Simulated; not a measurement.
An input for the program (RbCl):

File run.py:

```python
import json

import ase.io
import numpy as np

import dft as az

atoms = ase.io.read("RbCl.cif")
atoms.info.pop("occupancy", None)

calculation = (
    az.Crystal.from_ase(atoms)
    .calculation()
    .kpoints(4, 4, 4)
    .functional(exchange="pbe", correlation="pbe", exact_fraction=0.25, screening=0.3)
    .pseudopotentials(kind="paw", level="accurate")
    .scf(extra_bands=6)
    .occupations(method="tetrahedron")
    .band_structure(path=(((0.0, 0.0, 0.0), (0.0, 0.5, 0.0), (0.5, 0.5, 0.0), (0.0, 0.0, 0.0), (0.5, 0.5, 0.5),
        (0.0, 0.5, 0.0)), ((0.5, 0.5, 0.0), (0.5, 0.5, 0.5))), intervals=4)
    .forces()
    .stress()
    .band_table(publish=True)
)
outcome = calculation.run(threads=2, events_out="events.jsonl")

report = outcome.report
for line in open("events.jsonl"):
    event = json.loads(line)
    if event["event"] == "scf_iter":
        d = event["data"]
        print(f"SCF {d['iter']:3d}  HF = {d['harris_foulkes_ev']:.6f} eV  dr2 = {d['dr2_ev']:.2e} eV")
    elif event["event"] in ("relax_step", "md_step"):
        d = event["data"]
        print(f"{event['event']} {d['step']:3d}  E = {d['lagrangian_ev']:.6f} eV")
np.set_printoptions(precision=5, suppress=True, linewidth=110)
print("converged:", report["converged"], "after", report["n_iterations"], "iterations")
print(f"free energy {report['free_energy_ev']:.6f} eV, Fermi level {report['fermi_energy_ev']:.4f} eV")
for key in ("band_edges_ev", "magnetization_mub", "site_moments_mub", "site_moments_nc_mub", "forces_ev_ang",
                "stress_gpa"):
    if report.get(key) is not None:
        print(key, np.array(report[key]), sep="\n")
```

RbCl.cif

```cif
data_RbCl
_cell_length_a 3.93597051
_cell_length_b 3.93597051
_cell_length_c 3.93597051
_cell_angle_alpha 90.00000000
_cell_angle_beta 90.00000000
_cell_angle_gamma 90.00000000
_space_group_name_H-M_alt 'Pm-3m'
_space_group_name_Hall '-P 4 2 3'
_space_group_IT_number 221
loop_
_space_group_symop_operation_xyz
'x,y,z'
'-x,-y,-z'
'-y,x,z'
'y,-x,-z'
'-x,-y,z'
'x,y,-z'
'y,-x,z'
'-y,x,-z'
'x,-y,-z'
'-x,y,z'
'-y,-x,-z'
'y,x,z'
'-x,y,-z'
'x,-y,z'
'y,x,-z'
'-y,-x,z'
'z,x,y'
'-z,-x,-y'
'z,-y,x'
'-z,y,-x'
'z,-x,-y'
'-z,x,y'
'z,y,-x'
'-z,-y,x'
'-z,x,-y'
'z,-x,y'
'-z,-y,-x'
'z,y,x'
'-z,-x,y'
'z,x,-y'
'-z,y,x'
'z,-y,-x'
'y,z,x'
'-y,-z,-x'
'x,z,-y'
'-x,-z,y'
'-y,z,-x'
'y,-z,x'
'-x,z,y'
'x,-z,-y'
'-y,-z,x'
'y,z,-x'
'-x,-z,-y'
'x,z,y'
'y,-z,-x'
'-y,z,x'
'x,-z,y'
'-x,z,-y'
loop_
_atom_site_label
_atom_site_type_symbol
_atom_site_symmetry_multiplicity
_atom_site_Wyckoff_symbol
_atom_site_fract_x
_atom_site_fract_y
_atom_site_fract_z
_atom_site_occupancy
Rb1 Rb 1 a 0.0000000000 0.0000000000 0.0000000000 1
Cl1 Cl 1 b 0.5000000000 0.5000000000 0.5000000000 1
```

Potentials or basis: built-in PAW accurate.

Launch:

```console
$ python run.py
```

Task: Does this run start?

Result: The run stopped without a result. It printed:

Output:

```text
Traceback (most recent call last):
  File "run.py", line 25, in <module>
  [frames inside libraries left out]
dft.RefusalError: 2 input errors — fix all and re-run
  1. hamiltonian.xc: <hybrid> with scf.occupations.method: tetrahedron with output.forces: true / relax: / neb: / saddle: / md: / phonons: (method: fd) / elastic: (mode: relaxed_ion) / dielectric.method: finite_field without kpoints.mp_grid.grid: [1, 1, 1] (or any other sampling of one point, a kspacing among them) — under a hybrid the energy of Blöchl's tetrahedra is not stationary in the orbitals, so that its forces and stress would lack a term; set scf.occupations.method to fermi_dirac, gaussian, cold or methfessel_paxton
  2. hamiltonian.xc: <hybrid> with scf.occupations.method: tetrahedron with output.stress: true / relax.cell: / md.ensemble: npt_langevin / elastic: without kpoints.mp_grid.grid: [1, 1, 1] (or any other sampling of one point, a kspacing among them) — under a hybrid the energy of Blöchl's tetrahedra is not stationary in the orbitals, so that its forces and stress would lack a term; set scf.occupations.method to fermi_dirac, gaussian, cold or methfessel_paxton
```

The HSE03 band structure behind this (2 atoms in its input) lasted 0.66 s of wall time on 2 threads of Arm Neoverse V2. The host was shared, so the time is rough. The program was a development build.
